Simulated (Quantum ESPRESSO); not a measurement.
# WSeS in Quantum ESPRESSO: notebook

One slab, WSeS, is run at these levels: PBEsol; tasks: single point, equation of state, band structure.

Everything below comes from runs of Quantum ESPRESSO 7.5. Logs are shortened: lines on timing, memory, paths and dates and some standing lists are left out, and cuts for length are marked.

### 1 Starting point

The cell holds a slab with vacuum, 6 atoms: a = 3.248 Å, b = 3.248 Å, c = 22.773 Å, α = 90.00°, β = 90.00°, γ = 120.00°.

### 2 Single point, PBEsol, 32.59 Å³/atom

Input file pw.in:

```
&CONTROL
  calculation = 'scf'
  prefix = 'pwscf'
  outdir = './tmp'
  pseudo_dir = './pseudo'
  tstress = .true.
  disk_io = 'nowf'
/
&SYSTEM
  ibrav = 0
  nat = 6
  ntyp = 3
  ecutwfc = 56
  ecutrho = 448
  nbnd = 36
  occupations = 'smearing'
  smearing = 'fd'
  degauss = 0.00367493
/
&ELECTRONS
  conv_thr = 1.2d-09
  electron_maxstep = 120
  mixing_beta = 0.5
/
ATOMIC_SPECIES
W    183.8400 w_pbesol_v1.2.uspp.F.UPF
Se    78.9710 se_pbesol_v1.uspp.F.UPF
S     32.0600 s_pbesol_v1.4.uspp.F.UPF
CELL_PARAMETERS angstrom
   3.1815297928    0.0000000000    0.0000000000
  -1.5907648965    2.7552856235    0.0000000000
   0.0000000000    0.0000000000   22.3084893120
ATOMIC_POSITIONS crystal
W      0.3333333333    0.6666666667    0.4513228000
W      0.0000000000    0.0000000000    0.1505471500
Se     0.0000000000    0.0000000000    0.3772039400
Se     0.0000000000    0.0000000000    0.5253813700
S      0.3333333333    0.6666666667    0.2181024600
S      0.3333333333    0.6666666667    0.0830462700
K_POINTS automatic
9 9 2 0 0 0
```

Potentials or basis: GBRV 1.5 PBEsol.

Launch:

```bash
$ OMP_NUM_THREADS=1 mpirun -n 2 pw.x -nk 2 -in pw.in > pw.out
```

pw.out:

```text
This program is part of the open-source Quantum ESPRESSO suite
     for quantum simulation of materials; please cite
[... 13 lines left out ...]
     --------------------
     sticks:   dense  smooth     PW     G-vecs:    dense   smooth      PW
     Sum        1123     559    163               211467    74859   12271

     Using Slab Decomposition

     bravais-lattice index     =            0
     lattice parameter (alat)  =       6.0122  a.u.
     unit-cell volume          =    1319.6823 (a.u.)^3
     number of atoms/cell      =            6
     number of atomic types    =            3
     number of electrons       =        52.00
     number of Kohn-Sham states=           36
     kinetic-energy cutoff     =      56.0000  Ry
     charge density cutoff     =     448.0000  Ry
     scf convergence threshold =      1.2E-09
     mixing beta               =       0.5000
     number of iterations used =            8  plain     mixing
     Exchange-correlation= SLA  PW   PSX  PSC
                           (   1   4  10   8   0   0   0)

     celldm(1)=   6.012220  celldm(2)=   0.000000  celldm(3)=   0.000000
     celldm(4)=   0.000000  celldm(5)=   0.000000  celldm(6)=   0.000000

     crystal axes: (cart. coord. in units of alat)
               a(1) = (   1.000000   0.000000   0.000000 )
               a(2) = (  -0.500000   0.866025   0.000000 )
               a(3) = (   0.000000   0.000000   7.011875 )

     reciprocal axes: (cart. coord. in units 2 pi/alat)
               b(1) = (  1.000000  0.577350 -0.000000 )
               b(2) = (  0.000000  1.154701  0.000000 )
               b(3) = (  0.000000 -0.000000  0.142615 )

     PseudoPot. # 1 for W  read from file:
     w_pbesol_v1.2.uspp.F.UPF
     Pseudo is Ultrasoft + core correction, Zval = 14.0
     Generated by new atomic code, or converted to UPF format
     Using radial grid of  923 points,  8 beta functions with:
                l(1) =   0
                l(2) =   0
                l(3) =   0
                l(4) =   1
                l(5) =   1
                l(6) =   2
                l(7) =   2
                l(8) =   3
     Q(r) pseudized with  6 coefficients,  rinner =    1.350   1.350   1.350
                                                       1.350   1.350   1.350
                                                       1.350

     PseudoPot. # 2 for Se read from file:
     se_pbesol_v1.uspp.F.UPF
     Pseudo is Ultrasoft + core correction, Zval =  6.0
     Generated by new atomic code, or converted to UPF format
     Using radial grid of  877 points,  6 beta functions with:
                l(1) =   0
                l(2) =   0
                l(3) =   1
                l(4) =   1
                l(5) =   2
                l(6) =   2
     Q(r) pseudized with  8 coefficients,  rinner =    1.300   1.300   1.300
                                                       1.300   1.300

     PseudoPot. # 3 for S  read from file:
     s_pbesol_v1.4.uspp.F.UPF
     Pseudo is Ultrasoft + core correction, Zval =  6.0
     Generated by new atomic code, or converted to UPF format
     Using radial grid of  907 points,  6 beta functions with:
                l(1) =   0
                l(2) =   0
                l(3) =   1
                l(4) =   1
                l(5) =   2
                l(6) =   2
     Q(r) pseudized with  8 coefficients,  rinner =    1.300   1.300   1.300
                                                       1.300   1.300

     atomic species   valence    mass     pseudopotential
     W                14.00   183.84000     W ( 1.00)
     Se                6.00    78.97100     Se( 1.00)
     S                 6.00    32.06000     S ( 1.00)

      6 Sym. Ops. (no inversion) found

   Cartesian axes

     site n.     atom                  positions (alat units)
         1        W      tau(   1) = (  -0.0000000   0.5773503   3.1646191  )
         2        W      tau(   2) = (   0.0000000   0.0000000   1.0556178  )
         3        Se     tau(   3) = (   0.0000000   0.0000000   2.6449069  )
         4        Se     tau(   4) = (   0.0000000   0.0000000   3.6839085  )
         5        S      tau(   5) = (  -0.0000000   0.5773503   1.5293072  )
         6        S      tau(   6) = (  -0.0000000   0.5773503   0.5823101  )

     number of k points=    24  Fermi-Dirac smearing, width (Ry)=  0.0037
                       cart. coord. in units 2pi/alat
        k(    1) = (   0.0000000   0.0000000   0.0000000), wk =   0.0123457
        k(    2) = (   0.0000000   0.0000000  -0.0713076), wk =   0.0123457
        k(    3) = (   0.0000000   0.1283001   0.0000000), wk =   0.0740741
        k(    4) = (   0.0000000   0.1283001  -0.0713076), wk =   0.0740741
        k(    5) = (   0.0000000   0.2566001   0.0000000), wk =   0.0740741
        k(    6) = (   0.0000000   0.2566001  -0.0713076), wk =   0.0740741
[... 16 lines left out ...]
        k(   23) = (   0.3333333   0.5773503   0.0000000), wk =   0.0246914
        k(   24) = (   0.3333333   0.5773503  -0.0713076), wk =   0.0246914

     Dense  grid:   211467 G-vectors     FFT dimensions: (  45,  45, 288)

     Smooth grid:    74859 G-vectors     FFT dimensions: (  30,  30, 216)

     Initial potential from superposition of free atoms

     starting charge      51.7992, renormalised to      52.0000

     negative rho (up, down):  1.236E-01 0.000E+00
     Starting wfcs are   42 randomized atomic wfcs

     Self-consistent Calculation

     iteration #  1     ecut=    56.00 Ry     beta= 0.50
     Davidson diagonalization with overlap
     ethr =  1.00E-02,  avg # of iterations =  3.9

     Threshold (ethr) on eigenvalues was too large:
     Diagonalizing with lowered threshold

     Davidson diagonalization with overlap
     ethr =  3.24E-04,  avg # of iterations =  4.3

     negative rho (up, down):  1.282E-01 0.000E+00

     total energy              =    -452.98808347 Ry
     estimated scf accuracy    <       0.19545192 Ry

     iteration #  2     ecut=    56.00 Ry     beta= 0.50
     Davidson diagonalization with overlap
     ethr =  3.76E-04,  avg # of iterations =  5.7
[... 105 lines left out ...]
     iteration # 14     ecut=    56.00 Ry     beta= 0.50
     Davidson diagonalization with overlap
     ethr =  3.41E-12,  avg # of iterations =  2.5

     negative rho (up, down):  1.337E-01 0.000E+00

     End of self-consistent calculation

          k = 0.0000 0.0000 0.0000 (  9287 PWs)   bands (ev):

   -70.2542 -69.4614 -34.5290 -34.3856 -34.3856 -33.8200 -33.5785 -33.5785
   -11.3450 -11.0258  -9.5925  -9.4031  -2.8736  -2.3315   0.4224   0.4224
     1.4109   1.7778   1.7778   1.9144   1.9144   2.1947   3.2135   3.2135
     3.6192   4.1311   6.5722   6.5722   6.9342   6.9342   7.7067   7.7067
     7.9492   7.9492   8.7223   8.9496

          k = 0.0000 0.0000-0.0713 (  9316 PWs)   bands (ev):
[... 177 lines left out ...]
   -70.2347 -69.4418 -34.6501 -34.6089 -34.4546 -33.8360 -33.7994 -33.7410
    -8.8532  -8.6298  -8.2358  -8.2276  -2.3587  -1.8648  -1.5997  -1.3478
    -1.0061  -0.4317  -0.3432   0.3558   0.5388   0.7622   1.4718   1.8495
     3.5859   4.3115   5.2409   6.2826   7.0005   7.4035   7.9109   8.2520
     9.3616   9.9244  10.3829  10.7259

     the Fermi energy is     4.7767 ev

!    total energy              =    -453.03435835 Ry
     estimated scf accuracy    <          1.1E-10 Ry
     smearing contrib. (-TS)   =      -0.00000035 Ry
     internal energy E=F+TS    =    -453.03435800 Ry

     The total energy is F=E-TS. E is the sum of the following terms:
     one-electron contribution =   -1715.48645214 Ry
     hartree contribution      =     866.19450010 Ry
     xc contribution           =    -158.03185105 Ry
     ewald contribution        =     554.28944510 Ry

     convergence has been achieved in  14 iterations

     Computing stress (Cartesian axis) and pressure

     negative rho (up, down):  1.337E-01 0.000E+00
          total   stress  (Ry/bohr**3)                   (kbar)     P=       41.20
   0.00023162   0.00000000   0.00000000           34.07        0.00        0.00
   0.00000000   0.00023162   0.00000000            0.00       34.07        0.00
   0.00000000   0.00000000   0.00037691            0.00        0.00       55.45

=------------------------------------------------------------------------------=
   JOB DONE.
=------------------------------------------------------------------------------=
```

Run time: 96 s. Hardware: 2 MPI ranks of AMD EPYC 9R45 (Zen 5), shared host; peak memory 1.7 GiB.

Results:

```
Free energy            : -6163.8465 eV
Band gap on the k mesh : 0.93 eV, direct
```

Caveat: spin-orbit coupling is left out, which moves the levels of the heavy elements.

### 3 Single point, PBEsol, 33.29 Å³/atom

pw.in: that of step 2 with these lines changed.

```diff
@@ -29,5 +29,5 @@
 CELL_PARAMETERS angstrom
-   3.1815297928    0.0000000000    0.0000000000
-  -1.5907648965    2.7552856235    0.0000000000
-   0.0000000000    0.0000000000   22.3084893120
+   3.2039356704    0.0000000000    0.0000000000
+  -1.6019678352    2.7746896827    0.0000000000
+   0.0000000000    0.0000000000   22.4655965256
 ATOMIC_POSITIONS crystal
```

Potentials or basis: GBRV 1.5 PBEsol.

Launch:

```bash
$ OMP_NUM_THREADS=1 mpirun -n 2 pw.x -nk 2 -in pw.in > pw.out
```

Run time: 98 s. Hardware: 2 MPI ranks of AMD EPYC 9R45 (Zen 5), shared host; peak memory 1.8 GiB.

It converged, with:

```yaml
Free_energy: -6163.9261 eV
Band_gap_on_the_k_mesh: 0.88 eV, direct
```

Caveat: spin-orbit coupling is left out, which moves the levels of the heavy elements.

(Part 1 of 2 ends here.)
